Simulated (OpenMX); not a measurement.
Runs of OpenMX 3.8.5 on Nb3Si. The structure is cubic, space group Pm-3m (No. 221). The conventional cell has a = 4.220 Å, b = 4.220 Å, c = 4.220 Å, α = 90.00°, β = 90.00°, γ = 90.00°. Around Nb (site symmetry 4/mmm) lie 8 Nb at 2.98 Å and 4 Si at 2.98 Å. Si (site symmetry m-3m) is surrounded by 12 Nb at 2.98 Å. 

```csv
level,gap on the mesh (eV),pressure (GPa)
PBE,none,(a)
PBE+D3,none,-18.3
PBE+D4,none,-16.9
PBE+D3(BJ),none,-19.4
```

Alike in all rows: task single point; potentials or basis OpenMX 2013 PBE set, Nb7.0-s3p2d2, Si7.0-s2p2d1, grid cutoff 400 Ry; no spin polarisation; cell as given; k mesh 5 × 5 × 5; smearing fermi-dirac 0.05 eV.

**Question.** Fill in the values left out.

**Answer.** (a) -14.2.

Caveats: the basis of atomic orbitals isn't converged, which shifts pressures, moduli and gaps; pairwise dispersion overbinds metals, which lowers pressure and volume (some runs).

A k mesh can miss the band edges, and the runs leave out spin-orbit coupling on Nb.

A gap of «none» marks a metal or a gap under the smearing width.

Wall-clock times with 4 atoms in the input: PBE+D4 single point, 2.8 min; PBE+D3 single point, 2.9 min; PBE+D3(BJ) single point, 2.9 min; PBE single point, 3.1 min. They ran on one thread of AMD EPYC 7R43 (Zen 3). This isn't a like-for-like benchmark. The hosts were shared with other jobs.
